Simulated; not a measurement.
Theory: DFT, PBE, PAW with the program's default frozen-core files, scalar-relativistic.

Each compound is held at the geometry listed; prototypes and MP cells needn't be known phases (conventional cell, sites, settings):

HfMo2: Fd-3m, a = 7.55 Å, b = 7.55 Å, c = 7.55 Å, α = 90.00°, β = 90.00°, γ = 90.00°; Hf 8a (0.500 0.000 0.500), Mo 16d (0.125 0.625 0.125); COD 1537907, reported; 8×8×8 k mesh, smearing 0.03 eV, no spin
HfTe2: P-3m1, a = 3.98 Å, b = 3.98 Å, c = 7.18 Å, α = 90.00°, β = 90.00°, γ = 120.00°; Hf 1a (0.000 0.000 0.000), Te 2d (0.333 0.667 0.246); CdI2 type, relaxed by us; 10×10×6 k mesh, smearing 0.03 eV, no spin
HfZn2: Fd-3m, a = 7.32 Å, b = 7.32 Å, c = 7.32 Å, α = 90.00°, β = 90.00°, γ = 90.00°; Hf 8a (0.500 0.000 0.500), Zn 16d (0.125 0.625 0.125); COD 7221109, reported; 7×7×7 k mesh, smearing 0.05 eV, no spin
HfCo2: Fd-3m, a = 6.90 Å, b = 6.90 Å, c = 6.90 Å, α = 90.00°, β = 90.00°, γ = 90.00°; Hf 8a (0.500 0.000 0.500), Co 16d (0.125 0.625 0.125); COD 1524140, reported; 7×7×7 k mesh, smearing 0.05 eV, cell moment 2.6 μB from parallel starts

Semilocal functionals give too small gaps and can close them; gaps under 0.4 eV may also close off the mesh.

Spin–orbit coupling is left out, though it moves levels of the heavy atoms by tenths of an eV or more.

**Question.** Order by the Bader charge on Hf, lowest value first.
A. HfTe2 (P-3m1)
B. HfMo2 (Fd-3m)
C. HfZn2 (Fd-3m)
D. HfCo2 (Fd-3m)

**Answer.** C (+1.00 e), B (+1.27 e), D (+1.32 e), A (+1.69 e).

Cost: 4 timed runs behind this (inputs of 3 to 6 atoms) needed 17 to 37 s of wall time each, on 1 to 2 threads (processor not recorded). The program was a development build.
